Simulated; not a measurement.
# CrF3 (database structure): how the settings move a single-point run, part 2 of 3

Question: which choices in the input matter for CrF3 (database structure)?

Reference level DFT r2SCAN+U, plane waves, PAW, scalar-relativistic, collinear spin.

## 3. Changing settings: mp_grid.shift [0.5, 0.5, 0.5], mixing.algorithm broyden, mixing.beta 0.9, xc pbesol

The input, input.yaml:

```yaml
crystal:
  lattice:
    - [2.51769334, 1.4535901, 4.44809153]
    - [-2.51769334, 1.4535901, 4.44809153]
    - [0.0, -2.90718019, 4.44809153]
  atoms:
    - { symbol: Cr, position: [0.0, 0.0, 0.0], spin: 2.5 }
    - { symbol: Cr, position: [0.5, 0.5, 0.5], spin: 2.5 }
    - { symbol: F, position: [0.8653, 0.6347, 0.25] }
    - { symbol: F, position: [0.25, 0.8653, 0.6347] }
    - { symbol: F, position: [0.6347, 0.25, 0.8653] }
    - { symbol: F, position: [0.1347, 0.3653, 0.75] }
    - { symbol: F, position: [0.75, 0.1347, 0.3653] }
    - { symbol: F, position: [0.3653, 0.75, 0.1347] }
kpoints:
  mp_grid: { grid: [4, 4, 4], shift: [0.5, 0.5, 0.5] }
magnetization:
  spin_polarized: true
scf:
  occupations: { method: fermi_dirac, width: 0.0394 }
  mixing: { algorithm: broyden, beta: 0.9 }
hamiltonian:
  pseudopotentials: { kind: paw }
  xc: pbesol
  hubbard:
    projectors: all-electron-ortho-atomic
    sites: [{ species: Cr, l: d, u_eff: 6.78 }]
basis:
  ecutwfc: 500
output:
  forces: true
  stress: true
  eigenvalues: true
  write_density: true
  write_potential: true
  elf: true
  volumetric_format: npy
```

The run is started by

```console
$ dft run input.yaml --threads 1 --pin off --max-ram 2560MiB --backend cpu --events-out ev --progress --plain --runs-dir out
```

The log of the run:

```text
Warning: crystal.lattice misses the space group found at crystal.symmetry.tolerance 1.0e-5 in a digit that the deck types, which is why this is a warning: making the lattice exact moves one of its numbers by a whole unit of that number's last typed decimal, or more. The operation that it misses by the most changes a squared length by the fraction 9.90e-7. The run uses the lattice that is a stretch of the typed one, with no rotation, onto the one that keeps every operation to a double's rounding (on a very oblique basis the stretch itself rounds by more); the deck's lattice vector that moved farthest moved by 8.33e-7 Å. To run the lattice as typed, set crystal.symmetry.tolerance under 9.90e-7, the least fraction by which an operation that the lattice misses changes a squared length (the same key also sets how far an atom may lie from its image, so lowering it can lose operations that the atoms keep only within it), or set crystal.symmetry.detect: false (a key that needs symmetry detection or time reversal refuses this as the deck is read). crystal.lattice made exact, in Å and degrees: [[2.517692620402914, 1.4535905137930236, 4.4480915294553505], [-2.517692620402914, 1.4535905137930236, 4.4480915294553505], [0.0, -2.9071810225860464, 4.4480915310892994]]. Pasted over the deck's crystal.lattice, beside positions in fractional coordinates, it runs the same cell (given as lengths and angles, that cell in the form's own orientation, a rigid turn of the misfit's size from the one run here, for which a checkpoint.post_process_only pass over this run's state can be refused: where this run relaxes nothing, give such a pass this deck's own crystal.lattice, as typed; behind a relaxation, as crystal.lattice, the state's own cell, identity.cell in its checkpoint.json), and a matrix so pasted ends this notice, except on a very skew basis of the lattice, where the rounding of the pasted numbers themselves can read as a misfit: the cell is then moved again, and that move is told again. The lattice as run is in this notice's lattice.as_run_ang field (Run.prep()["deck_notices"] in Python, the deck_notice line of an events file, deck_notices of dft run --dry-run=json, or deck_notices in record.json in the deck's checkpoint.write directory).
Warning: RAYON_NUM_THREADS=1 ignored (pool sized by the plan → 1); use --threads N
Cr: projections on atomic orbitals take those of the free atom [Ne] 3s2 3p6 3d5 4s1, of charge +0.00 (hamiltonian.pseudopotentials.projection_atoms); the dataset's partial waves leave at most 7.0e-7 of an orbital's norm unspanned inside its sphere
F: projections on atomic orbitals take those of the free atom [He] 2s2 2p5, of charge +0.00 (hamiltonian.pseudopotentials.projection_atoms); the dataset's partial waves leave at most 1.6e-8 of an orbital's norm unspanned inside its sphere
Engine: dft, x86_64-unknown-linux-gnu
Pseudopotentials: kind: paw
Pseudopotential: Cr, paw, valence charge 14, recommended cutoff 420 eV (normal), Cr.paw
Pseudopotential: F, paw, valence charge 7, recommended cutoff 420 eV (normal), F.paw
Functional definition: PBEsol
  exchange = pbesol_x
  correlation = pbesol_c
Crystal: 8 atoms, lattice volume = 97.672 Å³
Basis set: ecut = 500 eV, 2477 PW (Γ), exchange–correlation on 80×80×80 points (8 copies of the dense FFT grid, shifted against one another)
Bands: 46, of which v1, the nominal top of the filled ones, is band 35 counted from 1 (34 counted from 0)
Symmetry: 12 space group operations
Space group: R-3c (ITA 167), of the structure as read, at distance tolerance 4.6e-5 Å
Magnetic group: BNS 167.103 (UNI 1333), of the structure as read, at distance tolerance 4.6e-5 Å
k-points: 10 of 64
Non-local potential: Cr, projectors of the file, l = 0: 3, l = 1: 2, l = 2: 3, l = 3: 1
Non-local potential: F, projectors of the file, l = 0: 2, l = 1: 2, l = 2: 1
PAW form: soft (Blöchl's): semilocal exchange-correlation on the pseudo side does not see the compensation charge
PAW frozen core: Cr, regenerated for the run's functional, and the local potential with it (the file was generated under x = pbe(κ = 0.804, μ = 0.2195149727645171), c = pbe(β = 0.06672455060314922))
PAW frozen core: F, regenerated for the run's functional, and the local potential with it (the file was generated under x = pbe(κ = 0.804, μ = 0.2195149727645171), c = pbe(β = 0.06672455060314922))
PAW one-centre angular grid: Cr, 590 points (default); XC on 64 Gauss nodes
PAW one-centre angular grid: F, 110 points (default); XC on 64 Gauss nodes
Initial density: superposition of atomic densities (chi_scale 0.1, normalization cell, long waves kept (reshape's long-wave potential 0.03 eV rms))
Starting moments: Σ|m| = 5 μB on 2 of 8 sites
Initial wavefunctions: pseudopotential atomic-orbital guess
Functional: x = pbesol(κ = 0.804, μ = 0.12345679012345678), c = pbesol(β = 0.046)
SCF iter   1: F=—  HF=-11497.108399 eV  |F-HF|=—  |Δ(HF+E_count)|=         —  Δρ=1.46e-1 (↑1.46e-1 ↓5.37e-2)  dr2=3.20e1  dr2_m=2.65e0  M=6.000 μB ∫|m|=7.745 μB  β_m=1.00  ethr=3.10e-3  ⟨swp⟩=6.8  Hψ=3560  notcnv=0
preconditioner: auto → Resta (q_TF=auto, 2.581 Å⁻¹)  ε∞=5.7  [insulator: Δε(μ)=0.249 eV  Ē_g=12.735 eV  σ=0.039 eV  W_gap=0.92  n_scr=26 (ndim 8)  ℏωp=27.6 eV  f_vac=0.114  D(μ)=0.43/eV (n_scr^D=0)  ε∞_Penn≈5.7]
spin=Collinear: Resta preconditioning applied to the charge; magnetization (m = ρ↑ − ρ↓) channel mixes plain (no charge-response kernel on spin).
SCF iter   2: F=—  HF=-11512.649746 eV  |F-HF|=—  |Δ(HF+E_count)|=    1.55e1  Δρ=1.81e-1 (↑1.81e-1 ↓1.00e-1)  dr2=5.19e1  dr2_m=2.24e0  M=6.000 μB ∫|m|=6.280 μB  β_m=0.90  ethr=3.10e-3  ⟨swp⟩=4.7  Hψ=2796  notcnv=0  defer=61  κ⁻¹=1.0e0(r=1)
SCF iter   3: F=—  HF=-11499.907579 eV  |F-HF|=—  |Δ(HF+E_count)|=    1.27e1  Δρ=4.58e-2 (↑3.49e-2 ↓4.58e-2)  dr2=6.01e0  dr2_m=8.38e-2  M=6.000 μB ∫|m|=6.248 μB  β_m=1.00  ethr=3.10e-3  ⟨swp⟩=4.0  Hψ=2277  notcnv=0  defer=62  κ⁻¹=7.8e-3(r=2)
SCF iter   4: F=—  HF=-11498.896727 eV  |F-HF|=—  |Δ(HF+E_count)|=    1.01e0  Δρ=2.62e-2 (↑2.14e-2 ↓2.62e-2)  dr2=2.17e0  dr2_m=1.35e-2  M=6.000 μB ∫|m|=6.224 μB  β_m=1.00  ethr=3.10e-3  ⟨swp⟩=2.1  Hψ=1312  notcnv=0  defer=65  κ⁻¹=2.1e-4(r=3)
SCF iter   5: F=—  HF=-11498.388982 eV  |F-HF|=—  |Δ(HF+E_count)|=   5.08e-1  Δρ=6.88e-3 (↑1.99e-3 ↓6.88e-3)  dr2=3.64e-2  dr2_m=1.32e-2  M=6.000 μB ∫|m|=6.268 μB  β_m=1.00  ethr=3.10e-3  ⟨swp⟩=2.2  Hψ=1525  notcnv=0  defer=67  κ⁻¹=1.3e-4(r=4)
SCF iter   6: F=—  HF=-11498.437532 eV  |F-HF|=—  |Δ(HF+E_count)|=   4.85e-2  Δρ=4.29e-3 (↑4.29e-3 ↓1.21e-3)  dr2=2.24e-2  dr2_m=3.11e-3  M=6.000 μB ∫|m|=6.309 μB  β_m=1.00  ethr=5.19e-5  ⟨swp⟩=2.2  Hψ=1740  notcnv=0  defer=71  κ⁻¹=5.2e-6(r=5)
SCF iter   7: F=—  HF=-11498.438745 eV  |F-HF|=—  |Δ(HF+E_count)|=   1.21e-3  Δρ=1.20e-3 (↑1.20e-3 ↓3.98e-4)  dr2=2.60e-3  dr2_m=1.76e-4  M=6.000 μB ∫|m|=6.324 μB  β_m=3.60  ethr=3.19e-5  ⟨swp⟩=2.0  Hψ=1504  notcnv=0  defer=71
Mixer restart at iter 7: flushing history
spin-set hold released at iteration 7 (site moments contracting): the magnetisation degrees of freedom join the quasi-Newton model from the next iteration; the mixer history was flushed
SCF iter   8: F=—  HF=-11498.438403 eV  |F-HF|=—  |Δ(HF+E_count)|=   3.42e-4  Δρ=1.97e-3 (↑1.97e-3 ↓7.60e-4)  dr2=2.09e-3  dr2_m=1.21e-3  M=6.000 μB ∫|m|=6.335 μB  β_m=3.60  ethr=3.71e-6  ⟨swp⟩=2.0  Hψ=1662  notcnv=0  defer=71  κ⁻¹=1.0e0(r=1)
SCF iter   9: F=—  HF=-11498.438148 eV  |F-HF|=—  |Δ(HF+E_count)|=   2.54e-4  Δρ=8.51e-4 (↑8.51e-4 ↓8.50e-4)  dr2=2.44e-5  dr2_m=6.43e-4  M=6.000 μB ∫|m|=6.328 μB  β_m=3.60  ethr=2.99e-6  ⟨swp⟩=2.0  Hψ=1714  notcnv=0  defer=71  κ⁻¹=5.3e-2(r=2)
SCF iter  10: F=—  HF=-11498.438363 eV  |F-HF|=—  |Δ(HF+E_count)|=   2.14e-4  Δρ=3.09e-4 (↑2.16e-4 ↓3.09e-4)  dr2=4.50e-5  dr2_m=5.19e-5  M=6.000 μB ∫|m|=6.332 μB  β_m=3.60  ethr=3.49e-8  ⟨swp⟩=2.0  Hψ=1587  notcnv=0  defer=71  κ⁻¹=5.0e-3(r=3)
SCF iter  11: F=—  HF=-11498.438397 eV  |F-HF|=—  |Δ(HF+E_count)|=   3.44e-5  Δρ=1.20e-4 (↑1.20e-4 ↓9.75e-5)  dr2=5.00e-6  dr2_m=9.09e-6  M=6.000 μB ∫|m|=6.333 μB  β_m=3.60  ethr=3.49e-8  ⟨swp⟩=2.0  Hψ=1527  notcnv=0  defer=71  κ⁻¹=1.1e-3(r=4)
SCF iter  12: F=—  HF=-11498.438406 eV  |F-HF|=—  |Δ(HF+E_count)|=   9.22e-6  Δρ=9.93e-5 (↑8.54e-5 ↓9.93e-5)  dr2=3.02e-6  dr2_m=6.68e-6  M=6.000 μB ∫|m|=6.331 μB  β_m=3.60  ethr=7.14e-9  ⟨swp⟩=2.0  Hψ=1537  notcnv=0  defer=71  κ⁻¹=2.4e-4(r=5)
SCF iter  13: F=—  HF=-11498.438418 eV  |F-HF|=—  |Δ(HF+E_count)|=   1.21e-5  Δρ=2.61e-5 (↑2.34e-5 ↓2.61e-5)  dr2=3.40e-7  dr2_m=3.52e-7  M=6.000 μB ∫|m|=6.332 μB  β_m=3.60  ethr=4.32e-9  ⟨swp⟩=2.0  Hψ=1547  notcnv=0  defer=71  κ⁻¹=6.2e-5(r=6)
SCF iter  14: F=—  HF=-11498.438420 eV  |F-HF|=—  |Δ(HF+E_count)|=   1.60e-6  Δρ=4.25e-5 (↑4.25e-5 ↓3.83e-5)  dr2=3.72e-7  dr2_m=1.33e-6  M=6.000 μB ∫|m|=6.332 μB  β_m=3.60  ethr=1.43e-10  ⟨swp⟩=15.4  Hψ=6391  notcnv=0  κ⁻¹=4.3e-5(r=7)
SCF iter  15: F=—  HF=-11498.438422 eV  |F-HF|=—  |Δ(HF+E_count)|=   1.72e-6  Δρ=1.41e-5 (↑1.41e-5 ↓1.33e-5)  dr2=1.66e-7  dr2_m=1.13e-7  M=6.000 μB ∫|m|=6.332 μB  β_m=3.60  ethr=4.86e-10  ⟨swp⟩=2.0  Hψ=1547  notcnv=0  κ⁻¹=9.5e-6(r=8)
SCF iter  16: F=—  HF=-11498.438422 eV  |F-HF|=—  |Δ(HF+E_count)|=   1.54e-7  Δρ=1.59e-5 (↑1.37e-5 ↓1.59e-5)  dr2=6.41e-8  dr2_m=1.79e-7  M=6.000 μB ∫|m|=6.332 μB  β_m=3.60  ethr=1.43e-10  ⟨swp⟩=8.0  Hψ=5418  notcnv=0  κ⁻¹=1.3e-5(r=8)
iter 17 did not close the SCF: its close was put off for a magnetic moment that had not settled (scf_convergence_deferred on its scf_iter line)
SCF iter  17: F=-11498.438422 eV  HF=-11498.438422 eV  |F-HF|=3.74e-8  |Δ(HF+E_count)|=   1.69e-7  Δρ=1.09e-5 (↑1.09e-5 ↓8.59e-6)  dr2=8.73e-8  dr2_m=6.08e-8  M=6.000 μB ∫|m|=6.332 μB  β_m=3.60  ethr=9.16e-11  ⟨swp⟩=7.1  Hψ=4754  notcnv=0  κ⁻¹=1.1e-4(r=8)
SCF iter  18: F=-11498.438422 eV  HF=-11498.438422 eV  |F-HF|=3.37e-9  |Δ(HF+E_count)|=   2.75e-8  Δρ=2.83e-6 (↑1.86e-6 ↓2.83e-6)  dr2=1.11e-8  dr2_m=2.11e-9  M=6.000 μB ∫|m|=6.332 μB  ethr=9.16e-11  ⟨swp⟩=5.2  Hψ=4730  notcnv=0
SCF 1 converged in 18 iterations: F = -11498.438422 eV  dr2 = 1.11e-8
Symmetry: 4 space group operations
k-points: 20 of 64
Initial density: read from a saved state, or passed on in memory by an earlier SCF of this step, an earlier step, the calling program or the single point that the run made first
Starting moments: Σ|m| = 5 μB on 2 of 8 sites; this step starts from the density that it was given
Initial wavefunctions: those read from a saved state, or passed on in memory by an earlier step or the calling program
iter 1 solved again at ethr=1.59e-11 eV; its pass at ethr=1.43e-6 eV (dr2=1.11e-8 eV) is discarded
SCF iter   1: F=—  HF=-11498.438422 eV  |F-HF|=—  |Δ(HF+E_count)|=         —  Δρ=2.83e-6 (↑1.86e-6 ↓2.83e-6)  dr2=1.11e-8  dr2_m=2.11e-9  M=6.000 μB ∫|m|=6.332 μB  ethr=1.59e-11  ⟨swp⟩=1.0  Hψ=7923  notcnv=0
preconditioner: auto → Resta (q_TF=auto, 2.581 Å⁻¹)  ε∞=4.5  [insulator: Δε(μ)=3.658 eV  Ē_g=14.853 eV  σ=0.039 eV  W_gap=1.00  n_scr=26 (ndim 8)  ℏωp=27.6 eV  f_vac=0.183  D(μ)=0.00/eV (n_scr^D=0)  ε∞_Penn≈4.5]
spin=Collinear: Resta preconditioning applied to the charge; magnetization (m = ρ↑ − ρ↓) channel mixes plain (no charge-response kernel on spin).
SCF iter   2: F=—  HF=-11498.438426 eV  |F-HF|=—  |Δ(HF+E_count)|=   4.01e-6  Δρ=7.76e-5 (↑7.76e-5 ↓6.42e-5)  dr2=1.51e-5  dr2_m=1.45e-7  M=6.000 μB ∫|m|=6.332 μB  ethr=1.43e-6  ⟨swp⟩=1.0  Hψ=5127  notcnv=0
SCF iter   3: F=—  HF=-11498.438422 eV  |F-HF|=—  |Δ(HF+E_count)|=   3.99e-6  Δρ=4.40e-6 (↑4.40e-6 ↓3.24e-6)  dr2=3.86e-8  dr2_m=5.67e-10  M=6.000 μB ∫|m|=6.332 μB  ethr=1.43e-10  ⟨swp⟩=1.8  Hψ=4132  notcnv=0
SCF iter   4: F=-11498.438422 eV  HF=-11498.438422 eV  |F-HF|=0.00e0  |Δ(HF+E_count)|=   8.72e-9  Δρ=7.13e-8 (↑7.13e-8 ↓5.33e-8)  dr2=6.01e-12  dr2_m=5.84e-13  M=6.000 μB ∫|m|=6.332 μB  ethr=6.44e-11  ⟨swp⟩=1.0  Hψ=3840  notcnv=0
an SCF along what the orbitals of the run's state read of its open shells (or to have them read: on a GPU, or by another smearing), with 8 of the crystal's symmetry operations given up (20 k-points in place of 10), reached no lower state that the run goes on to. This is no proof of a minimum
Symmetry: 6 space group operations
k-points: 12 of 64
iter 1 solved again at ethr=1.59e-11 eV; its pass at ethr=1.43e-6 eV (dr2=1.11e-8 eV) is discarded
SCF iter   1: F=—  HF=-11498.438422 eV  |F-HF|=—  |Δ(HF+E_count)|=         —  Δρ=2.83e-6 (↑1.86e-6 ↓2.83e-6)  dr2=1.11e-8  dr2_m=2.11e-9  M=6.000 μB ∫|m|=6.332 μB  ethr=1.59e-11  ⟨swp⟩=1.0  Hψ=4750  notcnv=0
spin=Collinear: Resta preconditioning applied to the charge; magnetization (m = ρ↑ − ρ↓) channel mixes plain (no charge-response kernel on spin).
SCF iter   2: F=—  HF=-11498.438422 eV  |F-HF|=—  |Δ(HF+E_count)|=   4.25e-7  Δρ=2.73e-5 (↑2.73e-5 ↓1.69e-5)  dr2=1.80e-6  dr2_m=7.72e-8  M=6.000 μB ∫|m|=6.332 μB  ethr=1.43e-6  ⟨swp⟩=1.0  Hψ=3078  notcnv=0
SCF iter   3: F=-11498.438422 eV  HF=-11498.438422 eV  |F-HF|=6.29e-9  |Δ(HF+E_count)|=   4.10e-7  Δρ=1.61e-6 (↑1.61e-6 ↓1.25e-6)  dr2=7.08e-9  dr2_m=9.95e-11  M=6.000 μB ∫|m|=6.332 μB  ethr=1.43e-10  ⟨swp⟩=1.0  Hψ=2304  notcnv=0
an SCF along what the orbitals of the run's state read of its open shells (or to have them read: on a GPU, or by another smearing), with 6 of the crystal's symmetry operations given up (12 k-points in place of 10), reached no lower state that the run goes on to. This is no proof of a minimum
this state was not tested for a lower state beside it, because the mixer in use, unlike msr1, does not test its closes by its own steps (another_mixer; see scf.mixing.algorithm and scf.lower_state_search)
SCF converged after 18 iterations
Magnetization: 6.0000 μB (38.0000 up, 32.0000 down)
Absolute magnetization: 6.3435 μB (∫|ρ↑−ρ↓|, with the PAW one-centre terms)
Spin contamination: 0.0388 ħ² per cell (⟨S²⟩ above its minimum at these occupations)
Per-site moments (μB) at R_I (Å): [(2.446592103387752, 0.792020765411746), (2.4465921033877533, 0.792020765411746), (-0.01103205985211634, 0.792020765411746), (-0.01103205985211638, 0.792020765411746), (-0.01103205985211611, 0.792020765411746), (-0.011032059852116175, 0.792020765411746), (-0.01103205985211656, 0.792020765411746), (-0.011032059852116482, 0.7920207654117463)]
Free energy (F): -11498.438422 eV
Harris-Foulkes:  -11498.438422 eV  (|F-HF|=3.37e-9)
Internal energy: -11498.438422 eV  (E = F + TS)
E sigma→0 (E₀):  -11498.438422 eV
Fermi energy:    4.673324 eV
--- Per-component energies (eV) ---
  E_band       = -938.576127
  E_kinetic    = 1905.070590
  E_local      = -7748.044233  (includes V_loc(G=0)·N_el)
  E_nonlocal   = 603.872047
  E_hartree    = 3066.175466
  E_xc         = -741.605843
  E_vxc        = -953.698465  (∫ρ·V_xc dr)
  E_hubbard    = 6.030409  (on-site DFT+U / exact-exchange correction)
  E_vhub       = -14.733295  (the Hubbard potential's part of the band-sum identity)
  E_paw        = -3493.592897  (= ΣΔE_a)
  E_vpaw       = -863.405315  (= ΣTr[D̂ρ^β])
  E_aug_tail   = 0.006769  (compensation charges beyond the density's cutoff)
  E_ewald      = -5096.925385
  E_core_change = 0.574655  (= ΣΔE_core)
  E_smearing   = -0.000000  (= −TS)
  E_closure    = -0.000000  (closes the sum)
  Σ components = -11498.438422   (vs F -11498.438422, Δ=0.00e0)
--- Forces (eV/Å), atoms counted from 1 ---
  atom   1  Cr     0.00000000    -0.00000000     0.00000000
  atom   2  Cr     0.00000000     0.00000000    -0.00000000
  atom   3  F      0.12131464    -0.00000000     0.00000000
  atom   4  F     -0.06065732     0.10506156    -0.00000000
  atom   5  F     -0.06065732    -0.10506156     0.00000000
  atom   6  F     -0.12131464    -0.00000000     0.00000000
  atom   7  F      0.06065732    -0.10506156     0.00000000
  atom   8  F      0.06065732     0.10506156    -0.00000000
  max |Σ_I F_I| component: 5.78e-19 eV/Å
--- Stress (GPa, compression-positive) ---
        0.980072       0.000000       0.000000
        0.000000       0.980072      -0.000000
        0.000000      -0.000000       0.566470
  P = ⅓ Tr σ = 0.8422 GPa (8.422 kbar)
--- Band table (eV; the first three rows and the last of 20) ---
  k-point 0 ↑: bands = ["-69.1688", "-69.1670", "-40.5849", "-40.5849", "-40.5822", "-40.5651", "-40.5651", "-40.5595", "-18.4918", "-17.6754", "-17.6371", "-17.6371", "-17.5963", "-17.5963", "-2.7766", "-2.6295", "-2.6295", "-2.1284", "-1.7395", "-1.7395", "-0.8989", "-0.8446", "-0.8446", "-0.3756", "-0.1992", "-0.1992", "1.0611", "1.6034", "1.6034", "1.6137", "1.7064", "1.7064", "1.8324", "1.9796", "1.9796", "2.6052", "2.6052", "2.8061", "6.5043", "6.5043", "8.6050", "8.6050", "10.4951", "15.4470", "16.8610", "17.5058"]
  k-point 1 ↑: bands = ["-69.1684", "-69.1673", "-40.5850", "-40.5786", "-40.5762", "-40.5709", "-40.5691", "-40.5618", "-18.3296", "-17.8065", "-17.6536", "-17.6332", "-17.6330", "-17.5876", "-2.5201", "-2.4670", "-2.3072", "-2.0259", "-1.8104", "-1.5582", "-1.2087", "-1.0705", "-0.9427", "-0.6613", "-0.4908", "-0.3002", "1.2698", "1.3568", "1.5008", "1.6458", "1.7245", "1.7829", "1.9377", "2.0161", "2.1415", "2.5074", "2.5332", "2.7248", "6.7201", "7.0519", "7.9556", "8.3907", "11.5910", "15.2196", "15.7025", "17.1643"]
  k-point 2 ↑: bands = ["-69.1681", "-69.1677", "-40.5792", "-40.5791", "-40.5778", "-40.5703", "-40.5681", "-40.5670", "-18.1210", "-18.0086", "-17.6543", "-17.6383", "-17.6310", "-17.5920", "-2.4797", "-2.1313", "-2.0550", "-1.9613", "-1.9044", "-1.6367", "-1.2585", "-1.2393", "-0.9417", "-0.8114", "-0.6085", "-0.5567", "1.3487", "1.3857", "1.5349", "1.6186", "1.6842", "1.7959", "1.8700", "2.1489", "2.2770", "2.4393", "2.5050", "2.5665", "7.0672", "7.4090", "7.6781", "7.9311", "13.0087", "13.6408", "16.4051", "16.5842"]
  k-point 9 ↓: bands = ["-66.0600", "-66.0595", "-37.5521", "-37.5459", "-37.5372", "-37.5294", "-37.5238", "-37.5172", "-18.0607", "-17.9943", "-17.6613", "-17.6210", "-17.5969", "-17.5696", "-1.5232", "-1.4045", "-0.9816", "-0.6703", "-0.6049", "-0.3155", "0.0652", "0.2008", "0.4613", "0.8463", "1.0139", "1.0889", "1.2766", "1.3537", "1.6178", "1.7620", "1.7679", "1.8599", "8.9976", "9.1705", "9.2870", "9.3842", "9.4009", "9.5263", "9.5520", "9.6211", "10.0515", "10.1025", "13.5521", "14.2068", "15.9418", "17.2039"]
Occupation matrices written to <dir>
```

It took 49 s on 1 thread of Intel Xeon 6975P-C (Granite Rapids), shared host; peak memory 0.94 GiB.

Total energies don't compare across a change of functional; the pressure goes from 1.6 to 0.8 GPa, the gap on the mesh goes from 4.90 to 3.66 eV, the absolute moment goes from 6.21 to 6.34 μB and the largest force goes from 0.15 to 0.12 eV/Å. The k-point mesh changed too.

(Continued in part 3 of 3.)
